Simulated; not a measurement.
# Ti2Pd: properties at the relaxed cell

An exercise on one series of results from a longer session: the logs are not shown, and one member is left open.

Program: an electronic-structure code. Level of theory: DFT PBE, scalar-relativistic, plane waves, PAW. These are calculated values, not measurements.

### The structure to begin with

It takes space group I4/mmm (No. 139, tetragonal). Conventional cell: a = 3.122 Å, b = 3.122 Å, c = 9.971 Å, α = 90.00°, β = 90.00°, γ = 90.00°. Ti (site symmetry 4mm) is surrounded by 4 Pd at 2.75 Å and 8 Ti at 2.79 to 3.12 Å. Around Pd (site symmetry 4/mmm) lie 8 Ti at 2.75 Å and 4 Pd at 3.12 Å.

Coordinates:

```
CELL_PARAMETERS angstrom
-1.56109 1.56109 4.98569
1.56109 -1.56109 4.98569
1.56109 1.56109 -4.98569
ATOMIC_POSITIONS crystal
Ti 0.33559 0.33559 0.00000
Ti 0.66441 0.66441 0.00000
Pd 0.00000 0.00000 0.00000
```

This cell was relaxed beforehand with the same method: volume 16.20 Å³/atom, gap on the mesh none (metal).

The first run:

File input.yaml:

```yaml
crystal:
  lattice:
    - [-1.545318993, 1.545318993, 4.9353238636]
    - [1.545318993, -1.545318993, 4.9353238636]
    - [1.545318993, 1.545318993, -4.9353238636]
  atoms:
    - { symbol: Ti, position: [0.3355858692, 0.3355858692, 0.0] }
    - { symbol: Ti, position: [0.6644141308, 0.6644141308, 0.0] }
    - { symbol: Pd, position: [0.0, 0.0, 0.0] }
basis:
  ecutwfc: 420
kpoints:
  mp_grid: { grid: [18, 18, 18] }
hamiltonian:
  xc: pbe
scf:
  occupations: { method: gaussian, width: 0.1 }
output:
  forces: true
  stress: true
  eigenvalues: true
relax:
  adjacent_minimum: "off"
  f_tol: 0.01
  max_steps: 30
  cell: { stress_tol: 0.1, fix: [volume] }
```

The run is started by

```bash
dft run input.yaml --threads 1 --pin off --max-ram 2560MiB --backend cpu --events-out ev --progress --plain --runs-dir out
```

Among the steps run: The cell scaled to 0.97 of its volume; Point at V/V0 = 1.03; The cell scaled to 0.94 of its volume; The cell scaled to 1.06 of its volume; The cell scaled to 0.91 of its volume; Point at V/V0 = 1.10; Volume × 0.88.

One of the session's tables, all rows but one given; the rest of the session is left out.

It belongs to the step «Equation of state». 

```
volume (Å³/atom)  energy above the lowest point (meV/atom)  pressure (GPa)
          14.256                                     127.2           23.49
          14.742                                      67.4           16.15
          15.228                                      28.2            9.89
          15.714                                         ?               ?
          16.200                                       0.0           -0.01
          16.686                                       6.2           -3.90
          17.172                                      23.2           -7.22
          17.820                                      60.2          -10.88
```

**Question.** Estimate the row for volume (Å³/atom) = 15.714.

Worked estimate for «energy above the lowest point (meV/atom)». A straight line through the neighbours (15.228, 28.2) and (16.200, 0.0) gives 28.2 + (0.0 − 28.2) × (15.714 − 15.228) / (16.200 − 15.228) = 14.1; a parabola fitted to 4 rows on both sides gives 6.5.

**Answer.** energy above the lowest point (meV/atom): 6.6; pressure (GPa): 4.55. In «energy above the lowest point (meV/atom)» the line misses by +7.5 and the parabola by -0.1.

Wall times with 3 atoms in the input, where recorded: PBE cell relaxation, 1.9 min; PBE fixed-volume relaxation (7 runs), 1.7 to 2.1 min each. They ran on one thread of Arm Neoverse V2. This isn't a like-for-like benchmark. The hosts were shared, so the times are rough. The program was a development build.
